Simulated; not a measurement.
# VH: convergence with k mesh

Crystal: VH.

```
V H
1.0
     2.73558    0.00000    0.00000
    -1.36779    2.36908    0.00000
     0.00000    0.00000    4.93597
V H
2 2
Direct
  0.01889 0.00031 0.50692
  0.00752 0.00180 0.00829
  0.34336 0.69342 0.24959
  0.65819 0.34023 0.75185
```

The cell comes from a database or a generator and needn't be the stable form of this composition.

The cell isn't the ideal one: atoms moved at random, drawn with an rms of 0.05 Å.

```yaml
Program: an electronic-structure code
Task: convergence study
Functional: r2SCAN
Potentials_or_basis: JTH PAW
Cutoff: "1410 eV (not typed: the program's choice for these potentials)"
k_mesh: 3 × 3 × 2
Occupations: gaussian, width 0.05 eV
Spin: collinear spin, ferromagnetic start
Starting_moments: "[2.0, 2.0, 0.0, 0.0] μB"
```

These are the settings of the first run; the series varies k mesh, with any setting tied to it.

Hardware: 2 threads of Arm Neoverse V2, with other jobs on the host.

Q: The values tried are 3 × 3 × 2, 4 × 4 × 2, 5 × 5 × 3, 6 × 6 × 3, 8 × 8 × 4, 10 × 10 × 5, 13 × 13 × 6, 15 × 15 × 8, loosest first. From which on does the energy stay within 1 meV/atom of the tightest run that finished?

A: From 10 × 10 × 5 on.

| k mesh | energy less the tightest run, at zero smearing (meV/atom) | pressure (GPa) | largest force (eV/Å) | absolute moment (μB) | SCF cycles | CPU time (s) | peak memory (GiB) |
| --- | --- | --- | --- | --- | --- | --- | --- |
| 3 × 3 × 2 | 127.62 | 3.83 | 0.482 | 1.17 | 39 | 150 | 0.68 |
| 4 × 4 × 2 | 85.01 | 3.72 | 0.662 | 0.59 | 23 | 80 | 0.73 |
| 5 × 5 × 3 | -39.08 | -3.10 | 0.285 | 0.15 | 16 | 84 | 0.77 |
| 6 × 6 × 3 | -23.00 | -3.91 | 0.275 | 0.04 | 22 | 140 | 0.83 |
| 8 × 8 × 4 | 7.57 | -0.67 | 0.434 | 0.26 | 19 | 250 | 1.2 |
| 10 × 10 × 5 | -0.78 | -2.55 | 0.318 | 0.00 | 20 | 450 | 1.8 |
| 13 × 13 × 6 | 0.00 | -1.76 | 0.378 | 0.00 | 19 | 860 | 3.1 |
| 15 × 15 × 8 | timed out after 260 s | - | - | - | - | - | - |

Against the tightest run, the absolute moment stays within 0.02 μB from 10 × 10 × 5 on. Not settled before the last step: the pressure (to 0.1 GPa), the largest force (to 0.005 eV/Å). Meshes of other sizes hit other points, so gaps and Fermi surfaces needn't settle smoothly. The tightest run that finished is the yardstick and may itself not be fully converged.

Caveat, for the tightest run too: the magnetic or orbital state may not be the lowest; the starting moments weren't kept.
